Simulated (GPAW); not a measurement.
# SnSeS (P3m1) in GPAW: phonons with PBE

Aim: the phonons of SnSeS with PBE.

All numbers are computed with GPAW 26.7.0; they aren't measurements. Logs are shortened: lines on timing, memory, paths and dates and some standing lists are left out, and cuts for length are marked. The log counts tension as positive stress, the text compression.

## Step 1: The structure

Symmetry: P3m1, No. 156, trigonal system. Conventional cell: a = 3.760 Å, b = 3.760 Å, c = 6.364 Å, α = 90.00°, β = 90.00°, γ = 120.00°. Sn (site symmetry 3m) is surrounded by 3 S at 2.61 Å and 3 Se at 2.69 Å. Se (site symmetry 3m) is surrounded by 3 Sn at 2.69 Å. S (site symmetry 3m) has 3 Sn at 2.61 Å as nearest neighbours.

The cell comes from a database or a generator and needn't be the stable form of this composition.

## Step 2: Phonons, PBE

run.py

```python
import json
import numpy as np
from ase import Atoms
from ase.constraints import FixSymmetry
from ase.io import read, write
from ase.optimize import BFGS
from phonopy import Phonopy
from phonopy.structure.atoms import PhonopyAtoms
from gpaw import GPAW, PW

atoms = read('POSCAR')

calc = GPAW(mode=PW(510),
            xc='PBE',
            kpts={'size': (6, 6, 3), 'gamma': True},
            occupations={'name': 'fermi-dirac', 'width': 0.05},
            nbands=24,
            convergence={'density': 1e-06, 'eigenstates': 1e-09},
            maxiter=150,
            txt='gpaw.txt')
atoms.calc = calc
atoms.set_constraint(FixSymmetry(atoms))
BFGS(atoms, trajectory='relax.traj', logfile='-').run(fmax=0.005, steps=40)
atoms.set_constraint()
energy = atoms.get_potential_energy()
forces = atoms.get_forces()
stress = atoms.get_stress()
calc.write('gs.gpw')
write('result.traj', atoms)
print('Cell:', atoms.cell.cellpar().round(4))
print(atoms.get_scaled_positions().round(5))

def force_constants(scale):
    unit = PhonopyAtoms(symbols=atoms.get_chemical_symbols(), cell=atoms.cell[:] * scale**(1 / 3),
                        scaled_positions=atoms.get_scaled_positions())
    ph = Phonopy(unit, supercell_matrix=np.diag([1, 1, 1]), primitive_matrix=np.eye(3), symprec=1e-4)
    ph.generate_displacements(distance=0.01)
    forces = []
    for i, sc in enumerate(ph.supercells_with_displacements):
        a = Atoms(sc.symbols, cell=sc.cell, scaled_positions=sc.scaled_positions, pbc=True)
        c = GPAW(mode=PW(510),
                 xc='PBE',
                 kpts={'size': (6, 6, 3), 'gamma': True},
                 occupations={'name': 'fermi-dirac', 'width': 0.05},
                 nbands=24,
                 convergence={'density': 1e-06, 'eigenstates': 1e-09},
                 maxiter=150,
                 txt=f'disp-{scale:.3f}-{i:02d}.txt')
        a.calc = c
        f = a.get_forces()
        forces.append(f - f.mean(axis=0))
        print(f'displacement {i}: drift', f.mean(axis=0).round(5), flush=True)
    ph.forces = forces
    ph.produce_force_constants()
    ph.symmetrize_force_constants()
    return ph

qpoints = [[0.0, 0.0, 0.0]]
results = {}
for scale in [1.0]:
    ph = force_constants(scale)
    ph.run_qpoints(qpoints)
    nu = ph.qpoints.frequencies * 33.35641  # THz to cm^-1
    results[f'{scale:.3f}'] = nu.tolist()
    for qp, f in zip(qpoints, nu):
        print(scale, np.round(qp, 4), f.round(2))
json.dump(results, open('phonons.json', 'w'))
```

POSCAR

```
SnSeS
1.0
    3.7602027100      0.0000000000      0.0000000000
   -1.8801013550      3.2564310702      0.0000000000
    0.0000000000      0.0000000000      6.3640250100
Sn Se S
1 1 1
Direct
    0.3333333333      0.6666666667      0.0076460600
    0.0000000000      0.0000000000      0.7577104000
    0.6666666667      0.3333333333      0.2346445400
```

Potentials or basis: GPAW PAW data sets (gpaw-data 1.2.1), pw.

The run is started by

```sh
$ OMP_NUM_THREADS=1 python run.py
```

gpaw.txt:

```text
__  _  _
 | _ |_)|_||  |
 |__||  | ||/\| - 26.7.0

Input parameters:
  mode=PW(ecut=510.0),
  convergence={'density': 1e-06, 'eigenstates': 1e-09},
  kpts=MonkhorstPack(size=(6, 6, 3), gamma=True),
  maxiter=150,
  nbands=24,
  occupations=Occupations(name='fermi-dirac', width=0.05),
  xc=XC(name='PBE')

Diagonalizing LCAO Hamiltonian
Converting LCAO to pw mode

       Se

            S
        Sn
[... 8 lines left out ...]
Unit cell  # Å
| periodic |         x |        y |        z |  lengths |     angles |
|----------|-----------|----------|----------|----------|------------|
|      yes |  3.760203 | 0.000000 | 0.000000 | 3.760203 |  90.000000 |
|      yes | -1.880101 | 3.256431 | 0.000000 | 3.760203 |  90.000000 |
|      yes |  0.000000 | 0.000000 | 6.364025 | 6.364025 | 120.000000 |

Number of symmetries: 6
Symmetry operations  # r_c * U_cc + t_c -> r_c
|   | kind |            matrix            |
|---|------|------------------------------|
| 0 |  σ   |  1, 1, 0,  0,-1, 0,  0, 0, 1 |
| 1 |  E   |  1, 0, 0,  0, 1, 0,  0, 0, 1 |
| 2 |  C3  |  0, 1, 0, -1,-1, 0,  0, 0, 1 |
| 3 |  σ   |  0,-1, 0, -1, 0, 0,  0, 0, 1 |
| 4 |  σ   | -1, 0, 0,  1, 1, 0,  0, 0, 1 |
| 5 |  C3  | -1,-1, 0,  1, 0, 0,  0, 0, 1 |

BZ-sampling:
  Number of BZ points: 108
  Number of IBZ points: 17

  Monkhorst-Pack size: [6, 6, 3]
  Monkhorst-Pack shift: [0.08333333333333333, 0.08333333333333333, 0.0]

K-points  # in reciprocal-cell coordinates
|     |                                coordinates |     weight |
|-----|--------------------------------------------|------------|
|   0 | (  0.00000000,   0.00000000,   0.00000000) | 0.00925926 |
|   1 | (  0.00000000,   0.00000000,   0.33333333) | 0.01851852 |
|   2 | (  0.16666667,   0.00000000,  -0.33333333) | 0.05555556 |
|   3 | (  0.16666667,   0.00000000,   0.00000000) | 0.05555556 |
|   4 | (  0.16666667,   0.00000000,   0.33333333) | 0.05555556 |
|   5 | (  0.33333333,  -0.16666667,   0.00000000) | 0.05555556 |
|   6 | (  0.33333333,  -0.16666667,   0.33333333) | 0.11111111 |
|   7 | (  0.33333333,   0.00000000,  -0.33333333) | 0.05555556 |
|   8 | (  0.33333333,   0.00000000,   0.00000000) | 0.05555556 |
|   9 | (  0.33333333,   0.00000000,   0.33333333) | 0.05555556 |
| ... |                                            |            |
|  16 | (  0.50000000,   0.50000000,   0.33333333) | 0.05555556 |

Plane wave coefficients: 2057
Cutoff: 510.0 eV

Spin-components: 1 (collinear spins)
Bands:           24
Projectors:      16
Spin-degeneracy: 2
Datatype:        complex128

Parallelization:
  kpt:    1
  domain: 1
  band:   1

Density:
  Valence electrons: 26.0
  Components: 1
  Grid points: [20 20 35]
  Charge: 0.0  # |e|

Potential:
  Grid points: [20 20 35]

species:
  Sn:
    name:    Tin
    Z:       50.0
    valence: 14
    core:    36
    charge:  0.0  # [|e|]
    compensation charges:
      type: gauss
      rc: 0.38  # [Å]
      lmax: 2
    cutoffs:
[... 96 lines left out ...]

SCF iterations
|iter     | |      energy | eigst |  dens |
|---------|-|-------------|-------|-------|
|iter:   1| |  -13.028140 | +0.04 |       |
|iter:   2| |  -12.950003 | -1.96 | -1.17 |
|iter:   3| |  -12.688324 | -1.80 | -1.21 |
|iter:   4| |  -12.675250 | -2.62 | -1.69 |
|iter:   5| |  -12.675449 | -3.95 | -2.12 |
|iter:   6| |  -12.675088c| -4.16 | -2.42 |
|iter:   7| |  -12.674992c| -5.20 | -3.02 |
|iter:   8| |  -12.675000c| -6.24 | -3.43 |
|iter:   9| |  -12.675001c| -7.26 | -4.01 |
|iter:  10| |  -12.675001c| -8.14 | -4.63 |
|iter:  11| |  -12.675001c| -9.49c| -5.49 |
|iter:  12| |  -12.675001c| -9.82c| -6.07c|

Converged in 12 steps
Energy contributions relative to reference atoms: (reference = -244971.845335)

Energy contributions:
  Kinetic:          22.560346
  Coulomb:         -20.803988
  Zero:             -0.018630
  External:          0.000000
  Xc:              -14.412725
  Entropy:          -0.000008
  Spinorbit:         0.000000
  ----------------------------
  Free energy:     -12.675005
  Extrapolated:    -12.675001
[... 28 lines left out ...]
Gap: 1.000 eV
Transition (v -> c):
  (s=0, k=1, n=12, [0.00, 0.00, 0.33]) -> (s=0, k=16, n=13, [0.50, 0.50, 0.33])
Direct/indirect transitions are different
Direct gap: 1.406 eV
Transition at: (s=0, k=0, n=12, [0.00, 0.00, 0.00])

Forces  # eV/Ang
|       x |        y |        z |
|---------|----------|----------|
| 0.00000 | -0.00000 |  0.01979 |  # Sn   0
| 0.00000 |  0.00000 | -0.21665 |  # Se   1
| 0.00000 |  0.00000 |  0.19678 |  # S    2

       Se
[... 80 lines left out ...]
Gap: 0.985 eV
Transition (v -> c):
  (s=0, k=1, n=12, [0.00, 0.00, 0.33]) -> (s=0, k=16, n=13, [0.50, 0.50, 0.33])
Direct/indirect transitions are different
Direct gap: 1.394 eV
Transition at: (s=0, k=0, n=12, [0.00, 0.00, 0.00])

Forces  # eV/Ang
|        x |       y |        z |
|----------|---------|----------|
|  0.00000 | 0.00000 |  0.01114 |  # Sn   0
|  0.00000 | 0.00000 | -0.18189 |  # Se   1
| -0.00000 | 0.00000 |  0.17067 |  # S    2

       Se
[... 81 lines left out ...]
Gap: 0.905 eV
Transition (v -> c):
  (s=0, k=1, n=12, [0.00, 0.00, 0.33]) -> (s=0, k=16, n=13, [0.50, 0.50, 0.33])
Direct/indirect transitions are different
Direct gap: 1.323 eV
Transition at: (s=0, k=0, n=12, [0.00, 0.00, 0.00])

Forces  # eV/Ang
|        x |        y |        z |
|----------|----------|----------|
|  0.00000 | -0.00000 | -0.02391 |  # Sn   0
|  0.00000 |  0.00000 |  0.00805 |  # Se   1
| -0.00000 |  0.00000 |  0.01580 |  # S    2

       Se
[... 24 lines left out ...]
SCF iterations
|iter     | |      energy | eigst |  dens |
|---------|-|-------------|-------|-------|
|iter:   1| |  -12.679184c| -5.95 |       |
|iter:   2| |  -12.679182c| -8.04 | -3.91 |
|iter:   3| |  -12.679180c| -7.36 | -4.00 |
|iter:   4| |  -12.679179c| -7.83 | -4.40 |
|iter:   5| |  -12.679179c| -8.24 | -4.73 |
|iter:   6| |  -12.679179c| -9.50c| -5.14 |
|iter:   7| |  -12.679179c| -9.37c| -5.59 |
|iter:   8| |  -12.679179c| -9.93c| -6.15c|

Converged in 8 steps
Energy contributions relative to reference atoms: (reference = -244971.845335)

Energy contributions:
  Kinetic:          20.969319
  Coulomb:         -19.517950
  Zero:             -0.014223
  External:          0.000000
  Xc:              -14.116316
  Entropy:          -0.000017
  Spinorbit:         0.000000
  ----------------------------
  Free energy:     -12.679188
  Extrapolated:    -12.679179
[... 28 lines left out ...]
Gap: 0.905 eV
Transition (v -> c):
  (s=0, k=1, n=12, [0.00, 0.00, 0.33]) -> (s=0, k=16, n=13, [0.50, 0.50, 0.33])
Direct/indirect transitions are different
Direct gap: 1.324 eV
Transition at: (s=0, k=0, n=12, [0.00, 0.00, 0.00])

Forces  # eV/Ang
|        x |        y |        z |
|----------|----------|----------|
|  0.00000 | -0.00000 | -0.01622 |  # Sn   0
|  0.00000 |  0.00000 |  0.00722 |  # Se   1
| -0.00000 |  0.00000 |  0.00892 |  # S    2

       Se
[... 78 lines left out ...]
Gap: 0.908 eV
Transition (v -> c):
  (s=0, k=1, n=12, [0.00, 0.00, 0.33]) -> (s=0, k=16, n=13, [0.50, 0.50, 0.33])
Direct/indirect transitions are different
Direct gap: 1.328 eV
Transition at: (s=0, k=0, n=12, [0.00, 0.00, 0.00])

Forces  # eV/Ang
|        x |       y |        z |
|----------|---------|----------|
|  0.00000 | 0.00000 | -0.00084 |  # Sn   0
|  0.00000 | 0.00000 |  0.00109 |  # Se   1
| -0.00000 | 0.00000 | -0.00034 |  # S    2

Stress tensor  # eV/Ang^3
|         x |         y |         z |
|-----------|-----------|-----------|
| -0.006155 |  0.000000 |  0.000000 |
|  0.000000 | -0.006155 | -0.000000 |
|  0.000000 | -0.000000 | -0.003300 |

# Writing to gs.gpw (mode='')
```

disp-1.000-00.txt:

```text
__  _  _
 | _ |_)|_||  |
 |__||  | ||/\| - 26.7.0

Input parameters:
  mode=PW(ecut=510.0),
  convergence={'density': 1e-06, 'eigenstates': 1e-09},
  kpts=MonkhorstPack(size=(6, 6, 3), gamma=True),
[... 241 lines left out ...]
|         19 |        13.292 |     0.000 |
|         20 |        13.720 |     0.000 |
|        ... |               |           |
|         23 |        15.206 |     0.000 |

Gap: 0.867 eV
Transition (v -> c):
  (s=0, k=1, n=12, [0.00, 0.00, 0.33]) -> (s=0, k=47, n=13, [0.50, 0.00, 0.33])
Direct/indirect transitions are different
Direct gap: 1.279 eV
Transition at: (s=0, k=0, n=12, [0.00, 0.00, 0.00])

Forces  # eV/Ang
|        x |        y |        z |
|----------|----------|----------|
| -0.02727 |  0.00002 | -0.13854 |  # Sn   0
|  0.01406 |  0.00011 |  0.07174 |  # Se   1
|  0.01318 | -0.00012 |  0.06674 |  # S    2
```

It took 4.4 min on 1 thread of AMD EPYC 7R43 (Zen 3), shared host; peak memory 0.47 GiB.

Results:

* Free energy: -12.6792 eV
* Pressure after relaxing: 0.8 GPa
* Band gap on the k mesh: 0.91 eV, indirect (least direct gap 1.33 eV)
* Highest phonon frequency at Γ, LO-TO splitting left out: 309 cm⁻¹

Final structure:
```
Sn Se S
1.0
     3.76020    0.00000    0.00000
    -1.88010    3.25643    0.00000
     0.00000    0.00000    6.36403
Sn Se S
1 1 1
Direct
  0.33333 0.66667 0.00771
  0.00000 0.00000 0.75447
  0.66667 0.33333 0.23782
```

Phonon frequencies in cm⁻¹ (negative: imaginary):
| q point | frequencies |
| --- | --- |
| (0.000, 0.000, 0.000) | 0 0 0 135 135 180 180 218 309 |

Caveat: the cutoff is short for stress and forces, so pressures can be off by a GPa or more; the LO-TO splitting is left out; spin-orbit coupling is left out, which moves the levels of the heavy elements; an odd mesh through Γ misses points on the zone boundary, where band edges often lie; this functional lacks dispersion, which binds the layers, so the pressure and a relaxed spacing across them are unreliable.
